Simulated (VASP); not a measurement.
# BAs (P1) in VASP: convergence with PREC

Aim: find how far PREC must go before the results for BAs settle, at PBE. This setting moves, with any that are tied to it; all else stays.

All numbers are computed with VASP 6.6.1; they aren't measurements. Logs are shortened: lines on timing, memory, paths and dates and some standing lists are left out, and cuts for length are marked.

**1. The cell of the first run**

The typed cell holds 2 atoms: a = 3.378 Å, b = 3.378 Å, c = 3.378 Å, α = 60.00°, β = 60.00°, γ = 60.00°.

The cell isn't the ideal one: atoms moved at random, drawn with an rms of 0.02 Å.

**2. With PREC Low**

File INCAR:

```
SYSTEM = BAs
PREC = Low
ENCUT = 500
EDIFF = 1E-6
ISMEAR = 0
SIGMA = 0.02
LREAL = .False.
LASPH = .True.
NELM = 60
ALGO = Normal
ISIF = 2
LWAVE = .False.
LCHARG = .False.
GGA = PE
```

File KPOINTS:

```
Automatic mesh
0
Gamma
  7 7 7
  0 0 0
```

File POSCAR:

```
BAs
1.0
    0.0000000000      2.3885000000      2.3885000000
    2.3885000000      0.0000000000      2.3885000000
    2.3885000000      2.3885000000      0.0000000000
As B
1 1
Direct
    0.7537530000      0.7443340000      0.7520710000
    0.0061660000     -0.0069410000      0.0032180000
```

Potentials or basis: VASP PAW PBE potentials, release 64 (As, B).

Launch:

```bash
$ cat potpaw_PBE.64/As/POTCAR potpaw_PBE.64/B/POTCAR > POTCAR
$ mpirun -np 1 vasp_std > vasp.out
```

Run time: 10 s. Hardware: 1 thread of AMD EPYC 9R45 (Zen 5), shared host; peak memory 0.1 GiB.

Results:

```yaml
Free_energy: -11.3991 eV
Pressure: 3.4 GPa
Largest_force: 0.150 eV/Å
Band_gap_on_the_k_mesh: 1.13 eV, indirect (least direct gap 3.16 eV)
```

**3. With PREC Medium**

Changes to INCAR since step 2:

```diff
@@ -1,3 +1,3 @@
 SYSTEM = BAs
-PREC = Low
+PREC = Medium
 ENCUT = 500
```

KPOINTS is that of step 2.

POSCAR is that of step 2.

Potentials or basis: VASP PAW PBE potentials, release 64 (As, B).

Launch:

```bash
$ cat potpaw_PBE.64/As/POTCAR potpaw_PBE.64/B/POTCAR > POTCAR
$ mpirun -np 1 vasp_std > vasp.out
```

It took 10 s on 1 thread of AMD EPYC 9R45 (Zen 5), shared host; peak memory 0.11 GiB.

What came out:

```
Free energy            : -11.3990 eV
Pressure               : 3.4 GPa
Largest force          : 0.151 eV/Å
Band gap on the k mesh : 1.13 eV, indirect (least direct gap 3.16 eV)
```

**4. With PREC Single**

Changes to INCAR since step 3:

```diff
@@ -1,3 +1,3 @@
 SYSTEM = BAs
-PREC = Medium
+PREC = Single
 ENCUT = 500
```

KPOINTS is that of step 3.

POSCAR is that of step 3.

Launch:

```bash
$ cat potpaw_PBE.64/As/POTCAR potpaw_PBE.64/B/POTCAR > POTCAR
$ mpirun -np 1 vasp_std > vasp.out
```

Run time: 26 s. Hardware: 1 thread of AMD EPYC 9R45 (Zen 5), shared host; peak memory 0.11 GiB.

Results:

| Quantity | Value |
| --- | --- |
| Free energy | -11.3990 eV |
| Pressure | 3.4 GPa |
| Largest force | 0.151 eV/Å |
| Band gap on the k mesh | 1.13 eV, indirect (least direct gap 3.16 eV) |

**5. With PREC Normal**

Changes to INCAR since step 4:

```diff
@@ -1,3 +1,3 @@
 SYSTEM = BAs
-PREC = Single
+PREC = Normal
 ENCUT = 500
```

KPOINTS is that of step 4.

POSCAR is that of step 4.

Launch:

```bash
$ cat potpaw_PBE.64/As/POTCAR potpaw_PBE.64/B/POTCAR > POTCAR
$ mpirun -np 1 vasp_std > vasp.out
```

It took 10 s on 1 thread of AMD EPYC 9R45 (Zen 5), shared host; peak memory 0.12 GiB.

What came out:

| Quantity | Value |
| --- | --- |
| Free energy | -11.3990 eV |
| Pressure | 3.4 GPa |
| Largest force | 0.151 eV/Å |
| Band gap on the k mesh | 1.13 eV, indirect (least direct gap 3.16 eV) |

**6. With PREC High**

Changes to INCAR since step 5:

```diff
@@ -1,3 +1,3 @@
 SYSTEM = BAs
-PREC = Normal
+PREC = High
 ENCUT = 500
```

KPOINTS is that of step 5.

POSCAR is that of step 5.

Potentials or basis: VASP PAW PBE potentials, release 64 (As, B).

Launch:

```bash
$ cat potpaw_PBE.64/As/POTCAR potpaw_PBE.64/B/POTCAR > POTCAR
$ mpirun -np 1 vasp_std > vasp.out
```

It took 25 s on 1 thread of AMD EPYC 9R45 (Zen 5), shared host; peak memory 0.12 GiB.

What came out:

- Free energy: -11.3990 eV
- Pressure: 3.4 GPa
- Largest force: 0.151 eV/Å
- Band gap on the k mesh: 1.13 eV, indirect (least direct gap 3.16 eV)

**7. With PREC Accurate**

Changes to INCAR since step 6:

```diff
@@ -1,3 +1,3 @@
 SYSTEM = BAs
-PREC = High
+PREC = Accurate
 ENCUT = 500
```

KPOINTS is that of step 6.

POSCAR is that of step 6.

Potentials or basis: VASP PAW PBE potentials, release 64 (As, B).

Launch:

```bash
$ cat potpaw_PBE.64/As/POTCAR potpaw_PBE.64/B/POTCAR > POTCAR
$ mpirun -np 1 vasp_std > vasp.out
```

OUTCAR:

```text
SYSTEM = BAs
   PREC = Accurate
   ENCUT = 500
   EDIFF = 1E-6
   ISMEAR = 0
   LREAL = .False.
   LASPH = .True.
   NELM = 60
   ISIF = 2
   GGA = PE

 ion  position               nearest neighbor table
   1  0.754  0.744  0.752-   2 2.06   2 2.07   2 2.07   2 2.07
   2  0.006  0.993  0.003-   1 2.06   1 2.07   1 2.07   1 2.07

  LATTYP: Found a face centered cubic cell.
 ALAT       =     4.7770000000

  Lattice vectors:

 A1 = (   0.0000000000,   2.3885000000,   2.3885000000)
 A2 = (   2.3885000000,   0.0000000000,   2.3885000000)
 A3 = (   2.3885000000,   2.3885000000,   0.0000000000)

Analysis of symmetry for initial positions (statically):
=====================================================================
 Subroutine PRICEL returns:
 Original cell was already a primitive cell.

 Routine SETGRP: Setting up the symmetry group for a
 face centered cubic supercell.

 Subroutine GETGRP returns: Found  1 space group operations
 (whereof  1 operations were pure point group operations)
 out of a pool of 48 trial point group operations.

The static configuration has the point symmetry C_1 .

Analysis of symmetry for dynamics (positions and initial velocities):
=====================================================================
 Subroutine PRICEL returns:
 Original cell was already a primitive cell.

 Routine SETGRP: Setting up the symmetry group for a
 face centered cubic supercell.

 Subroutine GETGRP returns: Found  1 space group operations
 (whereof  1 operations were pure point group operations)
 out of a pool of 48 trial point group operations.

The dynamic configuration has the point symmetry C_1 .

 Subroutine INISYM returns: Found  1 space group operations
 (whereof  1 operations are pure point group operations),
 and found     1 'primitive' translations

----------------------------------------------------------------------------------------

                                     Primitive cell

  volume of cell :      27.2525

  direct lattice vectors                    reciprocal lattice vectors
     0.000000000  2.388500000  2.388500000    -0.209336404  0.209336404  0.209336404
     2.388500000  0.000000000  2.388500000     0.209336404 -0.209336404  0.209336404
     2.388500000  2.388500000  0.000000000     0.209336404  0.209336404 -0.209336404

  length of vectors
     3.377849094  3.377849094  3.377849094     0.362581287  0.362581287  0.362581287

  position of ions in fractional coordinates (direct lattice)
     0.753753000  0.744334000  0.752071000
     0.006166000  0.993059000  0.003218000

  ion indices of the primitive-cell ions
   primitive index   ion index
                 1           1
                 2           2

----------------------------------------------------------------------------------------

 KPOINTS: Automatic mesh

Automatic generation of k-mesh.
 Grid dimensions read from file:
 generate k-points for:    7    7    7

 Generating k-lattice:

  Cartesian coordinates                     Fractional coordinates (reciprocal lattice)
    -0.029905201  0.029905201  0.029905201     0.142857143  0.000000000  0.000000000
     0.029905201 -0.029905201  0.029905201     0.000000000  0.142857143  0.000000000
     0.029905201  0.029905201 -0.029905201     0.000000000  0.000000000  0.142857143

  Length of vectors
     0.051797327  0.051797327  0.051797327

  Shift w.r.t. Gamma in fractional coordinates (k-lattice)
     0.000000000  0.000000000  0.000000000

 Subroutine IBZKPT returns following result:
 ===========================================

 Found    172 irreducible k-points:

 Following reciprocal coordinates:
            Coordinates               Weight
  0.000000  0.000000  0.000000      1.000000
  0.142857  0.000000  0.000000      2.000000
  0.000000  0.142857  0.000000      2.000000
  0.000000  0.000000  0.142857      2.000000
  0.142857  0.142857  0.142857      2.000000
  0.285714  0.000000  0.000000      2.000000
[... 16 lines left out ...]
  0.142857 -0.142857 -0.142857      2.000000
  0.285714  0.285714  0.142857      2.000000
 [... further k-points ...]
   k-points           NKPTS =    172   k-points in BZ     NKDIM =    172   number of bands    NBANDS=      8
   number of dos      NEDOS =    301   number of ions     NIONS =      2
   total plane-waves  NPLWV =  21952
   dimension x,y,z NGX =    28 NGY =   28 NGZ =   28
   dimension x,y,z NGXF=    56 NGYF=   56 NGZF=   56
   ions per type =               1   1
   NGX,Y,Z   is equivalent  to a cutoff of  13.78, 13.78, 13.78 a.u.
   NGXF,Y,Z  is equivalent  to a cutoff of  27.56, 27.56, 27.56 a.u.
 SYSTEM =  BAs
   PREC   = accura    normal or accurate (medium, high low for compatibility)
   ISTART =      0    job   : 0-new  1-cont  2-samecut
   ICHARG =      2    charge: 1-file 2-atom 10-const
   ISPIN  =      1    spin polarized calculation?
   LNONCOLLINEAR =      F non collinear calculations
   LSORBIT =      F    spin-orbit coupling
   LASPH  =      T    aspherical Exc in radial PAW
   ENCUT  =  500.0 eV  36.75 Ry    6.06 a.u.   6.16  6.16  6.16*2*pi/ulx,y,z
   NELM   =     60;   NELMIN=  2; NELMDL= -5     # of ELM steps
   EDIFF  = 0.1E-05   stopping-criterion for ELM
   LREAL  =      F    real-space projection
   EDIFFG = 0.1E-04   stopping-criterion for IOM
   NSW    =      0    number of steps for IOM
   IBRION =     -1    ionic relax: 0-MD 1-quasi-New 2-CG
   NFREE  =      0    steps in history (QN), initial steepest desc. (CG)
   ISIF   =      2    stress and relaxation
   ISYM   =      2    0-nonsym 1-usesym 2-fastsym
   POTIM  = 0.5000    time-step for ionic-motion
   TEBEG  =    0.0;   TEEND  =   0.0 temperature during run
   PSTRESS=    0.0 pullay stress
   NELECT =       8.0000    total number of electrons
   NUPDOWN=      -1.0000    fix difference up-down
   EMIN   =  10.00;   EMAX   =-10.00  energy-range for DOS
   EFERMI =   0.00;   METHOD = LEGACY
   ISMEAR =     0;   SIGMA  =   0.02  broadening in eV -4-tet -1-fermi 0-gaus
   EFERMI_NEDOS =   21; number of points for ismear=-14 and -15
   IALGO  =     38    algorithm
   IMIX   =      4    mixing-type and parameters
     AMIX     =   0.40;   BMIX     =  1.00
     AMIX_MAG =   1.60;   BMIX_MAG =  1.00
  volume/ion in A,a.u.               =      13.63        91.95
  Fermi-wavevector in a.u.,A,eV,Ry     =   1.088018  2.056057 16.106360  1.183784
  Thomas-Fermi vector in A             =   2.224191
   LORBIT       =      0    0 simple, 1 ext, 2 COOP (PROOUT), +10 PAW based schemes
   GGA     = PE    functional components
   LHFCALC =     F    Hartree Fock is set to
   AEXX    =    0.0000 exact exchange contribution
   IVDW    =     0    specifies the selected vdW correction
   LEPSILON=     F    determine dielectric tensor
   LRPA    =     F    only Hartree local field effects (RPA)
 non-spin polarized calculation
 Gauss-broadening in eV      SIGMA  =   0.02
  energy-cutoff  :      500.00
  volume of cell :       27.25
 maximum number of plane-waves:       701
 NGX is ok and might be reduce to    28
   NGX = 13   NGY = 13   NGZ = 13

 number of electron       8.0000000 magnetization

 Free energy of the ion-electron system (eV)
  ---------------------------------------------------
  ext. energy  EPLUGINS =         0.00000000
  ---------------------------------------------------
  free energy    TOTEN  =       -11.39898254 eV

  energy without entropy =      -11.39898254  energy(sigma->0) =      -11.39898254

 E-fermi :   6.2738     XC(G=0): -10.5830

 val. band max:        6.1911169060   @ k =   0.0000   0.0000   0.0000
 cond. band min:       7.3235788285   @ k =   0.4286   0.0000   0.4286
 fundamental gap:      1.1324619226
 Fermi energy:         6.2738321140

 k-point     1 :       0.0000    0.0000    0.0000
  band No.  band energies     occupation
      1      -9.2733      2.00000
      2       6.0652      2.00000
      3       6.1303      2.00000
      4       6.1911      2.00000
      5       9.3560      0.00000
      6       9.4028      0.00000
      7       9.4535      0.00000
      8      10.8156      0.00000

 k-point     2 :       0.1429    0.0000    0.0000
  band No.  band energies     occupation
      1      -8.9393      2.00000
      2       3.7121      2.00000
      3       5.5755      2.00000
      4       5.6341      2.00000
      5       9.5044      0.00000
      6      10.0809      0.00000
      7      10.1340      0.00000
      8      12.3839      0.00000
[... 221 lines left out ...]
 k-point    23 :       0.1429   -0.1429   -0.1429
  band No.  band energies     occupation
      1      -8.0696      2.00000
      2       1.4642      2.00000
      3       3.9366      2.00000
      4       4.1161      2.00000
      5       8.9253      0.00000
      6      11.2188      0.00000
      7      12.4057      0.00000
      8      12.5855      0.00000

 k-point    24 :       0.2857    0.2857    0.1429
  band No.  band energies     occupation
      1      -8.0716      2.00000
      2       1.5178      2.00000
      3       3.9331      2.00000
      4       4.0584      2.00000
      5       8.9215      0.00000
      6      11.2545      0.00000
      7      12.3717      0.00000
      8      12.5493      0.00000

 [... further k-points ...]
[... 5 lines left out ...]
  --------------------------------------------------------------------------------------
  -------------------------------------------------------------------------------------
  Total        0.5861198      0.5849857      0.5860093     -0.0207357      0.0029437     -0.0646072
  in kB       34.4580939     34.3914177     34.4515950     -1.2190543      0.1730633     -3.7982722
  external PRESSURE =      34.4337022 kB  Pullay stress =       0.0000000 kB

 VOLUME and BASIS-vectors are now :
 -----------------------------------------------------------------------------
  energy-cutoff  :      500.00
  volume of cell :       27.25
      direct lattice vectors                 reciprocal lattice vectors
     0.000000000  2.388500000  2.388500000    -0.209336404  0.209336404  0.209336404
     2.388500000  0.000000000  2.388500000     0.209336404 -0.209336404  0.209336404
     2.388500000  2.388500000  0.000000000     0.209336404  0.209336404 -0.209336404

 POSITION                                       TOTAL-FORCE (eV/Angst)
 -----------------------------------------------------------------------------------
      3.57416      3.59666      3.57818        -0.006254      0.143407      0.045972
      2.37961      0.02241      2.38665         0.006254     -0.143407     -0.045972
 -----------------------------------------------------------------------------------
    total drift:                                0.000016     -0.000019      0.000015

  FREE ENERGIE OF THE ION-ELECTRON SYSTEM (eV)
  ---------------------------------------------------
  free  energy   TOTEN  =       -11.3989825426 eV

  energy  without entropy=      -11.3989825426  energy(sigma->0) =      -11.39898254
```

Wall time 26 s (1 thread of AMD EPYC 9R45 (Zen 5), shared host); peak memory 0.15 GiB.

What came out:

```yaml
Free_energy: -11.3990 eV
Pressure: 3.4 GPa
Largest_force: 0.151 eV/Å
Band_gap_on_the_k_mesh: 1.13 eV, indirect (least direct gap 3.16 eV)
```

**8. The series at a glance**

| PREC | energy less the tightest run, at zero smearing (meV/atom) | SCF cycles | CPU time (s) | peak memory (GiB) |
| --- | --- | --- | --- | --- |
| Low | -0.04 | 12 | 9.4 | 0.1 |
| Medium | 0.00 | 12 | 9.3 | 0.11 |
| Single | 0.00 | 12 | 25 | 0.11 |
| Normal | 0.00 | 12 | 9.4 | 0.12 |
| High | 0.00 | 12 | 24 | 0.12 |
| Accurate | 0.00 | 12 | 25 | 0.15 |

Against the tightest run, the energy stays within 1 meV/atom from Low on. The tightest run that finished is the yardstick and may itself not be fully converged.

Caveats: an odd mesh through Γ misses points on the zone boundary, where band edges often lie.
